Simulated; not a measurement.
**SiO2: the band gap up the ladder of functionals**

The task here is to estimate one member of a computed series from the others.

Program: an electronic-structure code. PAW datasets, plane waves. Computed at 0 K without zero-point motion; spin polarisation is off.

**The cell**

The cell was relaxed beforehand with r2SCAN.

It is trigonal, P3_221 (No. 154); a = 4.919 Å, c = 5.415 Å in the conventional setting, 12.61 Å³ an atom. Si has 4 O at 1.61–1.62 Å; O has 2 Si at 1.61–1.62 Å.

Coordinates:

```
Si O
1.0
     4.91932    0.00000    0.00000
    -2.45966    4.26025    0.00000
     0.00000    0.00000    5.41528
Si O
3 6
Direct
  0.00000 0.46884 0.33333
  0.53116 0.53116 0.00000
  0.46884 0.00000 0.66667
  0.14389 0.73078 0.54891
  0.58689 0.85611 0.88224
  0.26922 0.41311 0.21557
  0.41311 0.26922 0.78443
  0.85611 0.58689 0.11776
  0.73078 0.14389 0.45109
```

The first run:

input.yaml reads:

```yaml
crystal:
  lattice:
    - [4.9193176492, 0.0, 0.0]
    - [-2.4596588246, 4.2602540535, 0.0]
    - [0.0, 0.0, 5.4152826861]
  atoms:
    - { symbol: Si, position: [0.0, 0.4688423209, 0.3333333333] }
    - { symbol: Si, position: [0.5311576791, 0.5311576791, 0.0] }
    - { symbol: Si, position: [0.4688423209, 0.0, 0.6666666667] }
    - { symbol: O, position: [0.143892462, 0.7307780034, 0.5489082521] }
    - { symbol: O, position: [0.5868855414, 0.856107538, 0.8822415854] }
    - { symbol: O, position: [0.2692219966, 0.4131144586, 0.2155749188] }
    - { symbol: O, position: [0.4131144586, 0.2692219966, 0.7844250812] }
    - { symbol: O, position: [0.856107538, 0.5868855414, 0.1177584146] }
    - { symbol: O, position: [0.7307780034, 0.143892462, 0.4510917479] }
kpoints:
  mp_grid: { grid: [6, 6, 6] }
  band_path:
    path:
      - [[0.0, 0.0, 0.0], [0.5, -3.11562381388e-17, -3.058872252482e-18], [0.3333333333333, 0.3333333333333, -4.078496336642e-18], [0.0, 0.0, 0.0], [-4.664980406438e-35, -9.812887899655e-35, 0.5], [0.5, -3.178814707116e-17, 0.5], [0.3333333333333, 0.3333333333333, 0.5], [-4.664980406438e-35, -9.812887899655e-35, 0.5]]
      - [[0.5, -3.178814707116e-17, 0.5], [0.5, -3.11562381388e-17, -3.058872252482e-18]]
      - [[0.3333333333333, 0.3333333333333, 0.5], [0.3333333333333, 0.3333333333333, -4.078496336642e-18]]
    npoints: 10
hamiltonian:
  xc: pbe
scf:
  occupations: { method: fermi_dirac, width: 0.02 }
  n_extra_bands: 6
output:
  forces: true
  stress: true
  eigenvalues: true
```

Started as:

```console
$ dft run input.yaml --threads 4 --pin off --max-ram 6451MiB --backend cpu --events-out ev --progress --plain --runs-dir out
```

Steps of the session up to this table: PBE bands along the symmetry lines; r2SCAN; HSE06 at the same geometry; PBE0.

One of the session's tables, all rows but one given; the rest of the session is left out.

| level | gap (eV) |
| --- | --- |
| PBE | 5.95 |
| r2SCAN | 6.60 |
| HSE06 | 7.79 |
| PBE0 | ? |

Q: Estimate the row for PBE0 from the others.

As computed: gap (eV): 8.55. In the column «gap (eV)» it is the highest.

Meshes: PBE 6×6×6, r2SCAN 6×6×6, HSE06 6×6×4, PBE0 6×6×4

In words: PBE gives the least gap, 5.95 eV, and PBE0 the largest, 8.55 eV. Against HSE06, PBE is short by 1.84 eV, at 76 % of it, and r2SCAN 85 %. PBE0 lies 0.76 eV above HSE06, which differs from it by screening the long-range exchange.

To keep in mind: Warnings in the runs' records: stress exchange threshold loose, stress scf threshold loose.

Wall-clock times with 9 atoms in the input: PBE band structure, 11 s; r2SCAN single point, 14 s; PBE0 single point, 4.3 min; HSE06 single point, 4.3 min. They ran on 4 threads of AMD EPYC (Zen 3). Each time covers all that its run computed. The hosts were shared, so the times are rough. The program was a development build.
